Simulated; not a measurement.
Method: DFT r2SCAN, scalar-relativistic, plane waves, PAW.

Structure of BiTe₃:

```xyz
4
Lattice="2.1502 1.2414 8.2581 -2.1502 1.2414 8.2581 0.0000 -2.4828 8.2581" Properties=species:S:1:pos:R:3 pbc="T T T"
Bi    0.0000    0.0000    9.7327
Te    0.0000    0.0000    5.5304
Te    0.0000    0.0000   24.2358
Te    0.0000    0.0000   19.9223
```

Cutoff 500 eV; k points 12×12×12 on the computed 4-atom cell (Γ-centred); Gaussian smearing, width 0.10 eV; no spin polarisation.

Levels along Γ–T–H2 | H0–L–Γ–S0 | S2–F–Γ, in eV from the Fermi level, sorted by energy at each point. Points in fractions of the primitive reciprocal vectors: Γ (0.000 0.000 0.000), T (-0.500 -0.500 -0.500), H2 (-0.500 -0.182 -0.818), H0 (-0.182 0.182 -0.500), L (0.000 0.000 -0.500), S0 (0.000 0.341 -0.341), S2 (-0.341 0.000 -0.659), F (-0.500 0.000 -0.500).
```tsv
point	k (1/Å, with 2π)	band 29	band 30	band 31	band 32	band 33	band 34	band 35
Γ	0.000	-1.16	-0.80	-0.48	-0.48	-0.20	1.65	1.65
-	0.054	-1.20	-0.91	-0.45	-0.45	-0.09	1.65	1.65
-	0.109	-1.28	-1.14	-0.36	-0.36	0.14	1.63	1.63
-	0.163	-1.40	-1.39	-0.24	-0.24	0.39	1.60	1.60
-	0.217	-1.51	-1.51	-0.14	-0.14	0.66	1.57	1.57
-	0.272	-1.62	-1.62	-0.04	-0.04	0.91	1.54	1.54
-	0.326	-1.71	-1.71	0.02	0.02	1.13	1.52	1.52
T	0.380	-1.75	-1.75	0.04	0.04	1.25	1.51	1.51
-	0.513	-1.44	-1.29	-0.32	0.02	0.59	1.54	1.92
-	0.646	-1.29	-0.91	-0.65	-0.30	0.48	1.62	2.38
-	0.779	-1.71	-1.51	-0.36	-0.05	0.64	1.77	2.65
-	0.912	-2.27	-2.06	-0.18	0.18	0.84	2.03	2.84
-	1.045	-2.73	-2.56	-0.23	0.26	1.06	2.38	2.95
-	1.178	-3.02	-2.85	-0.42	0.12	1.24	2.71	3.02
H2	1.310	-2.86	-2.67	-0.69	-0.17	1.19	2.59	3.35
H0	1.310	-2.86	-2.67	-0.69	-0.17	1.19	2.59	3.35
-	1.386	-2.56	-2.39	-0.84	-0.38	1.03	2.40	3.53
-	1.462	-2.22	-2.03	-0.97	-0.61	0.80	2.20	3.64
-	1.538	-1.94	-1.65	-1.08	-0.83	0.55	2.00	3.61
-	1.614	-1.84	-1.33	-1.29	-0.79	0.34	1.88	3.43
-	1.690	-1.94	-1.68	-1.02	-0.67	0.30	1.85	3.13
-	1.766	-2.18	-2.00	-0.86	-0.65	0.45	1.93	2.82
L	1.841	-2.41	-2.12	-0.81	-0.65	0.56	1.99	2.67
-	1.963	-2.46	-2.21	-0.73	-0.47	0.53	2.02	2.67
-	2.085	-2.67	-2.29	-0.53	-0.03	0.44	2.10	2.64
-	2.207	-2.43	-2.30	-0.22	0.31	0.49	2.15	2.50
-	2.329	-2.25	-2.07	0.12	0.13	0.92	2.11	2.26
-	2.451	-2.08	-1.69	-0.11	0.40	0.86	1.95	1.98
-	2.573	-1.50	-1.33	-0.35	0.16	0.30	1.66	1.75
Γ	2.695	-1.16	-0.80	-0.48	-0.48	-0.20	1.65	1.65
-	2.837	-1.76	-1.16	-0.46	0.28	0.42	1.66	1.81
-	2.979	-2.35	-1.32	-0.55	0.51	0.86	2.05	2.29
-	3.121	-2.35	-1.59	-0.81	0.41	0.64	2.26	2.53
-	3.264	-2.31	-1.78	-1.10	0.12	0.30	2.51	2.73
-	3.406	-2.56	-1.69	-1.11	-0.30	0.18	2.73	2.92
-	3.548	-3.02	-1.66	-1.16	-0.18	0.31	2.83	3.11
S0	3.691	-3.45	-1.88	-1.44	0.45	0.76	2.77	3.09
S2	3.691	-3.45	-1.88	-1.44	0.45	0.76	2.77	3.09
-	3.757	-3.53	-2.00	-1.57	0.78	0.98	2.68	2.95
-	3.824	-3.50	-2.10	-1.67	1.07	1.11	2.57	2.77
-	3.890	-3.42	-2.15	-1.69	1.07	1.22	2.47	2.67
-	3.956	-3.35	-2.11	-1.61	0.85	1.12	2.44	2.71
-	4.023	-3.38	-1.96	-1.43	0.53	0.82	2.48	2.84
-	4.089	-3.40	-1.76	-1.21	0.22	0.51	2.48	2.99
F	4.156	-3.39	-1.67	-1.09	0.08	0.37	2.48	3.07
-	4.282	-3.29	-1.67	-1.02	-0.12	0.51	2.36	2.92
-	4.407	-2.58	-1.67	-0.85	-0.51	0.67	2.12	2.95
-	4.533	-1.71	-1.61	-0.94	-0.65	0.73	2.07	2.69
-	4.659	-1.70	-1.50	-0.49	-0.48	0.69	2.15	2.36
-	4.785	-1.78	-1.36	-0.42	0.24	0.50	2.02	2.16
-	4.911	-1.32	-1.22	-0.45	0.01	0.39	1.68	1.75
Γ	5.037	-1.16	-0.80	-0.48	-0.48	-0.20	1.65	1.65
```

Spin-orbit coupling is left out, which matters for the bands of heavy elements.

A run of the r2SCAN single point behind this (4 atoms in its input) needed 12 min on one thread of Intel Xeon at 2.7 GHz, with a peak memory of 2.5 GiB. Command: `dft run input.yaml --threads 1 --pin off --max-ram 2560MiB --backend cpu --events-out ev --progress --plain --runs-dir out`. The host was shared, and the program was a development build.
